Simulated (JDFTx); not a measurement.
NbB2: single point with PBEsol

NbB2:

```
Nb B
1.0
     3.08600    0.00000    0.00000
    -1.54300    2.67255    0.00000
     0.00000    0.00000    3.30600
Nb B
1 2
Direct
  0.00000 0.00000 0.00000
  0.66667 0.33333 0.50000
  0.33333 0.66667 0.50000
```

```yaml
Program: JDFTx 1.7.0 (patched build)
Task: single point
Functional: PBEsol
Potentials_or_basis: PseudoDojo-SR-PBEsol-0.4.1-standard with smoothed tails
Cutoff: 1116 eV
Density_cutoff: 8925 eV
k_mesh: 10 × 10 × 8
Occupations: fermi-dirac, width 0.05 eV
Spin: no spin polarisation
```

The pressure is 1.0 GPa. The band gap on the k mesh is none (metal or under the smearing width) and the loewdin charges are Nb +0.59; B -0.28 e.

Stress tensor (GPa, compression positive):
```
 1.77  0.00  0.00
 0.00  1.77  0.00
 0.00  0.00 -0.61
```

Levels at points of the mesh, in eV from the Fermi level:
| k point | band 5 | band 6 | band 7 | band 8 | band 9 | band 10 | band 11 | band 12 | band 13 |
| --- | --- | --- | --- | --- | --- | --- | --- | --- | --- |
| (0.00, 0.00, 0.00) | -14.33 | -4.34 | -4.32 | -4.32 | -3.14 | 1.30 | 1.30 | 3.21 | 3.21 |
| (0.00, 0.00, 0.50) | -11.95 | -8.64 | -1.93 | -1.93 | -1.75 | -1.75 | -1.16 | -1.16 | 0.65 |
| (0.00, 0.50, 0.00) | -10.58 | -9.78 | -5.26 | -4.51 | -4.23 | 0.36 | 1.79 | 2.67 | 3.28 |
| (0.00, 0.50, 0.50) | -11.38 | -8.17 | -6.28 | -5.85 | -3.37 | 2.19 | 3.05 | 3.67 | 5.16 |

It took 60 s on 1 thread of Intel(R) Xeon(R) 6975P-C (Granite Rapids) (shared host), peak memory 0.17 GiB.

Caveat: the empty levels aren't tightly converged.
